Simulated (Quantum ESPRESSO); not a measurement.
# ZrS (Fm-3m) in Quantum ESPRESSO: equation of state

Aim: energy against volume of ZrS in PBE, for its equilibrium volume and stiffness.

All numbers are computed with Quantum ESPRESSO 7.5; they aren't measurements. Logs are shortened: lines on timing, memory, paths and dates and some standing lists are left out, and cuts for length are marked.

**1. The crystal as given**

It takes space group Fm-3m (No. 225, cubic). The conventional cell has a = 5.250 Å, b = 5.250 Å, c = 5.250 Å, α = 90.00°, β = 90.00°, γ = 90.00°. Around Zr (site symmetry m-3m) lie 6 S at 2.62 Å. S (site symmetry m-3m) has 6 Zr at 2.62 Å as nearest neighbours.

**2. Single point, PBE, 17.00 Å³/atom**

The input, pw.in:

```
&CONTROL
  calculation = 'scf'
  prefix = 'pwscf'
  outdir = './tmp'
  pseudo_dir = './pseudo'
  tprnfor = .true.
  tstress = .true.
  disk_io = 'nowf'
/
&SYSTEM
  ibrav = 0
  nat = 2
  ntyp = 2
  ecutwfc = 55
  ecutrho = 440
  nbnd = 15
  occupations = 'smearing'
  smearing = 'fd'
  degauss = 0.00367493
/
&ELECTRONS
  conv_thr = 4d-10
  electron_maxstep = 120
  mixing_beta = 0.5
/
ATOMIC_SPECIES
Zr    91.2240 Zr_pbe_v1.uspp.F.UPF
S     32.0600 s_pbe_v1.4.uspp.F.UPF
CELL_PARAMETERS angstrom
   0.0000000000    2.5714135354    2.5714135354
   2.5714135354    0.0000000000    2.5714135354
   2.5714135354    2.5714135354    0.0000000000
ATOMIC_POSITIONS crystal
Zr     0.0000000000    0.0000000000    0.0000000000
S      0.5000000000    0.5000000000    0.5000000000
K_POINTS automatic
9 9 9 0 0 0
```

Potentials or basis: SSSP 1.3 efficiency PBE.

Started as:

```bash
$ OMP_NUM_THREADS=1 pw.x -in pw.in > pw.out
```

pw.out:

```text
This program is part of the open-source Quantum ESPRESSO suite
     for quantum simulation of materials; please cite
[... 6 lines left out ...]
     using ibrav=0 with symmetry is DISCOURAGED, use correct ibrav instead

     Subspace diagonalization in iterative solution of the eigenvalue problem:
     a serial algorithm will be used

     G-vector sticks info
     --------------------
     sticks:   dense  smooth     PW     G-vecs:    dense   smooth      PW
     Sum        1417     721    211                35749    12627    2109

     Using Slab Decomposition

     bravais-lattice index     =            0
     lattice parameter (alat)  =       6.8720  a.u.
     unit-cell volume          =     229.4787 (a.u.)^3
     number of atoms/cell      =            2
     number of atomic types    =            2
     number of electrons       =        18.00
     number of Kohn-Sham states=           15
     kinetic-energy cutoff     =      55.0000  Ry
     charge density cutoff     =     440.0000  Ry
     scf convergence threshold =      4.0E-10
     mixing beta               =       0.5000
     number of iterations used =            8  plain     mixing
     Exchange-correlation=  SLA  PW   PBX  PBC
                           (   1   4   3   4   0   0   0)

     celldm(1)=   6.872042  celldm(2)=   0.000000  celldm(3)=   0.000000
     celldm(4)=   0.000000  celldm(5)=   0.000000  celldm(6)=   0.000000

     crystal axes: (cart. coord. in units of alat)
               a(1) = (   0.000000   0.707107   0.707107 )
               a(2) = (   0.707107   0.000000   0.707107 )
               a(3) = (   0.707107   0.707107   0.000000 )

     reciprocal axes: (cart. coord. in units 2 pi/alat)
               b(1) = ( -0.707107  0.707107  0.707107 )
               b(2) = (  0.707107 -0.707107  0.707107 )
               b(3) = (  0.707107  0.707107 -0.707107 )

     PseudoPot. # 1 for Zr read from file:
     Zr_pbe_v1.uspp.F.UPF
     Pseudo is Ultrasoft + core correction, Zval = 12.0
     Generated by new atomic code, or converted to UPF format
     Using radial grid of  887 points,  6 beta functions with:
                l(1) =   0
                l(2) =   0
                l(3) =   1
                l(4) =   1
                l(5) =   2
                l(6) =   2
     Q(r) pseudized with  6 coefficients,  rinner =    1.200   1.200   1.200
                                                       1.200   1.200

     PseudoPot. # 2 for S  read from file:
     s_pbe_v1.4.uspp.F.UPF
     Pseudo is Ultrasoft + core correction, Zval =  6.0
     Generated by new atomic code, or converted to UPF format
     Using radial grid of  907 points,  6 beta functions with:
                l(1) =   0
                l(2) =   0
                l(3) =   1
                l(4) =   1
                l(5) =   2
                l(6) =   2
     Q(r) pseudized with  8 coefficients,  rinner =    1.300   1.300   1.300
                                                       1.300   1.300

     atomic species   valence    mass     pseudopotential
     Zr               12.00    91.22400     Zr( 1.00)
     S                 6.00    32.06000     S ( 1.00)

     48 Sym. Ops., with inversion, found

   Cartesian axes

     site n.     atom                  positions (alat units)
         1        Zr     tau(   1) = (   0.0000000   0.0000000   0.0000000  )
         2        S      tau(   2) = (   0.7071068   0.7071068   0.7071068  )

     number of k points=    35  Fermi-Dirac smearing, width (Ry)=  0.0037
                       cart. coord. in units 2pi/alat
        k(    1) = (   0.0000000   0.0000000   0.0000000), wk =   0.0027435
        k(    2) = (   0.0785674   0.0785674  -0.0785674), wk =   0.0219479
        k(    3) = (   0.1571348   0.1571348  -0.1571348), wk =   0.0219479
        k(    4) = (   0.2357023   0.2357023  -0.2357023), wk =   0.0219479
        k(    5) = (   0.3142697   0.3142697  -0.3142697), wk =   0.0219479
        k(    6) = (   0.1571348   0.0000000   0.0000000), wk =   0.0164609
[... 27 lines left out ...]
        k(   34) = (  -0.0000000  -0.4714045   0.6285394), wk =   0.0658436
        k(   35) = (  -0.0785674  -0.3928371   0.7071068), wk =   0.0658436

     Dense  grid:    35749 G-vectors     FFT dimensions: (  45,  45,  45)

     Smooth grid:    12627 G-vectors     FFT dimensions: (  36,  36,  36)

     Initial potential from superposition of free atoms

     starting charge      17.9978, renormalised to      18.0000

     negative rho (up, down):  5.927E-02 0.000E+00
     Starting wfcs are   17 randomized atomic wfcs

     Self-consistent Calculation

     iteration #  1     ecut=    55.00 Ry     beta= 0.50
     Davidson diagonalization with overlap
     ethr =  1.00E-02,  avg # of iterations =  4.2

     Threshold (ethr) on eigenvalues was too large:
     Diagonalizing with lowered threshold

     Davidson diagonalization with overlap
     ethr =  1.83E-04,  avg # of iterations =  4.0

     negative rho (up, down):  5.966E-02 0.000E+00

     total energy              =    -123.44233063 Ry
     estimated scf accuracy    <       0.03806252 Ry

     iteration #  2     ecut=    55.00 Ry     beta= 0.50
     Davidson diagonalization with overlap
     ethr =  2.11E-04,  avg # of iterations =  2.0

     negative rho (up, down):  5.988E-02 0.000E+00

     total energy              =    -123.45270256 Ry
     estimated scf accuracy    <       0.00459244 Ry

     iteration #  3     ecut=    55.00 Ry     beta= 0.50
     Davidson diagonalization with overlap
     ethr =  2.55E-05,  avg # of iterations =  2.2

     negative rho (up, down):  6.010E-02 0.000E+00

     total energy              =    -123.45345814 Ry
     estimated scf accuracy    <       0.00045250 Ry

     iteration #  4     ecut=    55.00 Ry     beta= 0.50
     Davidson diagonalization with overlap
     ethr =  2.51E-06,  avg # of iterations =  3.9
[... 19 lines left out ...]
     negative rho (up, down):  5.999E-02 0.000E+00

     total energy              =    -123.45349256 Ry
     estimated scf accuracy    <       0.00000067 Ry

     iteration #  7     ecut=    55.00 Ry     beta= 0.50
     Davidson diagonalization with overlap
     ethr =  1.15E-09,  avg # of iterations =  2.2

     negative rho (up, down):  5.999E-02 0.000E+00

     total energy              =    -123.45349269 Ry
     estimated scf accuracy    <          3.2E-09 Ry

     iteration #  8     ecut=    55.00 Ry     beta= 0.50
     Davidson diagonalization with overlap
     ethr =  1.80E-11,  avg # of iterations =  3.9

     negative rho (up, down):  5.999E-02 0.000E+00

     End of self-consistent calculation

          k = 0.0000 0.0000 0.0000 (  1591 PWs)   bands (ev):

   -34.1412 -12.1108 -12.1108 -12.1108  -0.4053  12.1803  12.1803  12.1803
    14.2639  14.2639  14.2639  14.9962  14.9962  18.1334  22.9694

          k = 0.0786 0.0786-0.0786 (  1552 PWs)   bands (ev):

   -34.1371 -12.1655 -12.1153 -12.1153  -0.2293  11.2794  11.5653  11.5653
    14.5454  14.5454  14.6087  15.8482  15.8482  18.8259  23.5157

          k = 0.1571 0.1571-0.1571 (  1564 PWs)   bands (ev):

   -34.1266 -12.3003 -12.1264 -12.1264   0.2421   9.7410  10.6365  10.6365
    15.0976  15.2296  15.2296  17.5935  17.5935  20.1697  24.1652

          k = 0.2357 0.2357-0.2357 (  1591 PWs)   bands (ev):

   -34.1147 -12.4478 -12.1391 -12.1391   0.8443   8.3710   9.9355   9.9355
    15.8274  16.2269  16.2269  19.5557  19.5557  20.1231  23.9444

          k = 0.3143 0.3143-0.3143 (  1574 PWs)   bands (ev):

   -34.1069 -12.5411 -12.1473 -12.1473   1.3001   7.5339   9.5706   9.5706
    16.9824  17.1840  17.1840  18.5440  21.2354  21.2354  22.2912

          k = 0.1571 0.0000 0.0000 (  1567 PWs)   bands (ev):

   -34.1357 -12.1624 -12.1268 -12.1268  -0.1829  10.6735  11.7870  11.7870
    13.8996  15.1158  15.1158  15.1253  16.2823  19.2515  23.7112
[... 41 lines left out ...]
          k = 0.3928 0.0786-0.0786 (  1582 PWs)   bands (ev):

   -34.1126 -12.3628 -12.1888 -12.1865   0.5436   8.7303  10.6931  10.9483
    13.3346  16.1542  17.3776  17.6112  18.4844  22.5434  23.3842

          k = 0.4714 0.1571-0.1571 (  1584 PWs)   bands (ev):

   -34.1040 -12.4420 -12.2215 -12.1925   0.8538   8.4940   9.8665  10.3551
    14.1386  17.3817  17.9139  18.2826  19.4005  21.5338  22.3043

          k =-0.1571-0.4714 0.4714 (  1574 PWs)   bands (ev):

   -34.1000 -12.4736 -12.2570 -12.1824   1.0702   8.2545   9.5745   9.8997
    15.3206  17.4464  17.4824  19.3066  19.6264  20.8784  22.9361

          k =-0.0786-0.3928 0.3928 (  1580 PWs)   bands (ev):

   -34.1026 -12.4527 -12.2697 -12.1609   1.0744   8.1493   9.6970   9.7925
    16.5564  16.5890  16.9331  18.1096  20.4357  21.4226  23.2424

          k = 0.0000-0.3143 0.3143 (  1572 PWs)   bands (ev):

   -34.1104 -12.4056 -12.2360 -12.1379   0.8474   8.4250   9.7739  10.2202
    15.7664  16.1863  16.7817  17.6839  20.0387  21.2756  23.7750

          k = 0.4714 0.0000 0.0000 (  1580 PWs)   bands (ev):

   -34.1063 -12.3873 -12.2129 -12.2129   0.5249   8.7833  11.2044  11.2044
    12.4621  15.9127  18.0163  18.0163  18.4862  21.5561  24.5200

          k = 0.5500 0.0786-0.0786 (  1595 PWs)   bands (ev):

   -34.0998 -12.4245 -12.2459 -12.2243   0.6129   8.9671  10.5548  10.9300
    12.8869  16.6113  18.2006  18.2075  19.3321  20.1652  23.7233

          k =-0.0786-0.5500 0.5500 (  1591 PWs)   bands (ev):

   -34.0963 -12.4206 -12.3099 -12.2155   0.7854   9.1402   9.6730  10.4118
    13.8862  17.7934  17.9438  18.0985  18.9384  20.9069  23.2150

          k =-0.0000-0.4714 0.4714 (  1578 PWs)   bands (ev):

   -34.0974 -12.3961 -12.3555 -12.1906   0.9741   8.6411   9.5931   9.9565
    15.2362  17.1988  17.5403  18.0730  19.7678  21.8247  23.1347

          k = 0.6285 0.0000 0.0000 (  1596 PWs)   bands (ev):

   -34.0962 -12.4462 -12.2427 -12.2427   0.5009   9.2579  11.2162  11.2162
    12.0812  16.2323  18.3310  18.3310  19.1463  19.4055  24.7021

          k = 0.0000-0.6285 0.6285 (  1586 PWs)   bands (ev):

   -34.0948 -12.4413 -12.2716 -12.2392   0.5654   9.3938  10.4860  10.9596
    12.7383  16.7970  18.1987  18.2597  18.8207  19.9108  24.1424

          k = 0.3143 0.1571 0.0000 (  1570 PWs)   bands (ev):

   -34.1186 -12.3342 -12.1867 -12.1420   0.4706   8.9586  10.4663  10.8180
    14.1363  16.0745  16.4975  16.9868  18.7362  21.6045  24.3026

          k = 0.3928 0.2357-0.0786 (  1576 PWs)   bands (ev):

   -34.1086 -12.4235 -12.2198 -12.1577   0.8492   8.4094   9.8759  10.2415
    14.7792  16.8068  17.4346  17.8850  19.6573  21.6214  23.2472

          k =-0.2357-0.3928 0.5500 (  1571 PWs)   bands (ev):

   -34.1021 -12.4835 -12.2321 -12.1740   1.1104   8.0802   9.6134   9.8189
    15.7209  16.9967  17.6472  19.0119  19.7493  21.2848  23.1646

          k = 0.4714 0.1571 0.0000 (  1582 PWs)   bands (ev):

   -34.1048 -12.4056 -12.2353 -12.1983   0.6931   8.6896  10.4136  10.5403
    13.6002  16.6195  17.9120  17.9695  19.2893  21.4983  22.8981

          k =-0.1571-0.4714 0.6285 (  1588 PWs)   bands (ev):

   -34.0988 -12.4282 -12.2776 -12.2140   0.8596   8.7732   9.7969  10.1692
    14.4242  17.3441  17.6504  18.2047  19.5644  21.3809  22.8950

          k =-0.0786-0.3928 0.5500 (  1570 PWs)   bands (ev):

   -34.0974 -12.4225 -12.3135 -12.2061   0.9742   8.6506   9.6317   9.8907
    15.5588  16.3932  17.9364  18.5038  19.2037  22.0570  23.5960

          k = 0.0000-0.3143 0.4714 (  1579 PWs)   bands (ev):

   -34.1013 -12.4231 -12.2918 -12.1806   0.9752   8.4170   9.7757   9.9064
    15.5107  16.9208  17.4782  17.6601  20.2484  21.7980  23.3837

          k =-0.0786-0.5500 0.7071 (  1590 PWs)   bands (ev):

   -34.0959 -12.4284 -12.2669 -12.2481   0.6474   9.2611  10.3870  10.4422
    13.3374  16.9576  17.8637  18.3260  19.1090  20.3432  23.7823

          k =-0.0000-0.4714 0.6285 (  1593 PWs)   bands (ev):

   -34.0950 -12.3968 -12.3268 -12.2395   0.7884   9.4898   9.4906  10.1710
    14.3056  17.2058  17.7822  18.2675  18.5470  21.8131  23.6280

          k =-0.0786-0.3928 0.7071 (  1585 PWs)   bands (ev):

   -34.0954 -12.3836 -12.3280 -12.2504   0.8639   9.1527   9.7544   9.7960
    15.2946  16.3026  17.7261  18.3047  18.6958  23.0614  23.8291

     the Fermi energy is    15.6902 ev

!    total energy              =    -123.45349269 Ry
     estimated scf accuracy    <          2.5E-10 Ry
     smearing contrib. (-TS)   =      -0.00079023 Ry
     internal energy E=F+TS    =    -123.45270246 Ry

     The total energy is F=E-TS. E is the sum of the following terms:
     one-electron contribution =     -10.69753480 Ry
     hartree contribution      =      14.82484693 Ry
     xc contribution           =     -26.51573463 Ry
     ewald contribution        =    -101.06427997 Ry

     convergence has been achieved in   8 iterations

     negative rho (up, down):  5.999E-02 0.000E+00

     Forces acting on atoms (cartesian axes, Ry/au):

     atom    1 type  1   force =     0.00000000    0.00000000    0.00000000
     atom    2 type  2   force =     0.00000000    0.00000000    0.00000000

     Total force =     0.000000     Total SCF correction =     0.000000

     Computing stress (Cartesian axis) and pressure

     negative rho (up, down):  5.999E-02 0.000E+00
          total   stress  (Ry/bohr**3)                   (kbar)     P=       71.86
   0.00048847   0.00000000   0.00000000           71.86        0.00        0.00
   0.00000000   0.00048847  -0.00000000            0.00       71.86       -0.00
  -0.00000000  -0.00000000   0.00048847           -0.00       -0.00       71.86

=------------------------------------------------------------------------------=
   JOB DONE.
=------------------------------------------------------------------------------=
```

Run time: 32 s. Hardware: 1 thread of Intel Xeon Platinum 8259CL at 2.50GHz (Skylake/Cascade Lake), shared host; peak memory 0.19 GiB.

What came out:

| Property | Result |
| --- | --- |
| Free energy | -1679.6703 eV |
| Pressure | 7.2 GPa |
| Band gap on the k mesh | none (metal or under the smearing width) |

**3. Single point, PBE, 17.36 Å³/atom**

Changes to pw.in since step 2:

```diff
@@ -29,5 +29,5 @@
 CELL_PARAMETERS angstrom
-   0.0000000000    2.5714135354    2.5714135354
-   2.5714135354    0.0000000000    2.5714135354
-   2.5714135354    2.5714135354    0.0000000000
+   0.0000000000    2.5895226780    2.5895226780
+   2.5895226780    0.0000000000    2.5895226780
+   2.5895226780    2.5895226780    0.0000000000
 ATOMIC_POSITIONS crystal
```

Potentials or basis: SSSP 1.3 efficiency PBE.

Started as:

```bash
$ OMP_NUM_THREADS=1 pw.x -in pw.in > pw.out
```

Wall time 31 s (1 thread of Intel Xeon Platinum 8259CL at 2.50GHz (Skylake/Cascade Lake), shared host); peak memory 0.19 GiB.

Results (log left out):

```yaml
Free_energy: -1679.6952 eV
Pressure: 3.9 GPa
Band_gap_on_the_k_mesh: none (metal or under the smearing width)
```

**4. Single point, PBE, 17.73 Å³/atom**

Changes to pw.in since step 3:

```diff
@@ -29,5 +29,5 @@
 CELL_PARAMETERS angstrom
-   0.0000000000    2.5895226780    2.5895226780
-   2.5895226780    0.0000000000    2.5895226780
-   2.5895226780    2.5895226780    0.0000000000
+   0.0000000000    2.6073820195    2.6073820195
+   2.6073820195    0.0000000000    2.6073820195
+   2.6073820195    2.6073820195    0.0000000000
 ATOMIC_POSITIONS crystal
```

Started as:

```bash
$ OMP_NUM_THREADS=1 pw.x -in pw.in > pw.out
```

Wall time 29 s (1 thread of Intel Xeon Platinum 8259CL at 2.50GHz (Skylake/Cascade Lake), shared host); peak memory 0.19 GiB.

Results (log left out):

- Free energy: -1679.7059 eV
- Pressure: 0.9 GPa
- Band gap on the k mesh: none (metal or under the smearing width)

**5. Single point, PBE, 18.09 Å³/atom**

Changes to pw.in since step 4:

```diff
@@ -29,5 +29,5 @@
 CELL_PARAMETERS angstrom
-   0.0000000000    2.6073820195    2.6073820195
-   2.6073820195    0.0000000000    2.6073820195
-   2.6073820195    2.6073820195    0.0000000000
+   0.0000000000    2.6250000000    2.6250000000
+   2.6250000000    0.0000000000    2.6250000000
+   2.6250000000    2.6250000000    0.0000000000
 ATOMIC_POSITIONS crystal
```

Started as:

```bash
$ OMP_NUM_THREADS=1 pw.x -in pw.in > pw.out
```

Run time: 30 s. Hardware: 1 thread of Intel Xeon Platinum 8259CL at 2.50GHz (Skylake/Cascade Lake), shared host; peak memory 0.2 GiB.

The run converged. Its results:

* Free energy: -1679.7038 eV
* Pressure: -1.8 GPa
* Band gap on the k mesh: none (metal or under the smearing width)

**6. Single point, PBE, 18.45 Å³/atom**

Changes to pw.in since step 5:

```diff
@@ -29,5 +29,5 @@
 CELL_PARAMETERS angstrom
-   0.0000000000    2.6250000000    2.6250000000
-   2.6250000000    0.0000000000    2.6250000000
-   2.6250000000    2.6250000000    0.0000000000
+   0.0000000000    2.6423846126    2.6423846126
+   2.6423846126    0.0000000000    2.6423846126
+   2.6423846126    2.6423846126    0.0000000000
 ATOMIC_POSITIONS crystal
```

Potentials or basis: SSSP 1.3 efficiency PBE.

Started as:

```bash
$ OMP_NUM_THREADS=1 pw.x -in pw.in > pw.out
```

Wall time 30 s (1 thread of Intel Xeon Platinum 8259CL at 2.50GHz (Skylake/Cascade Lake), shared host); peak memory 0.2 GiB.

The run converged. Its results:

```yaml
Free_energy: -1679.6904 eV
Pressure: -4.1 GPa
Band_gap_on_the_k_mesh: none (metal or under the smearing width)
```

(Part 1 of 2 ends here.)
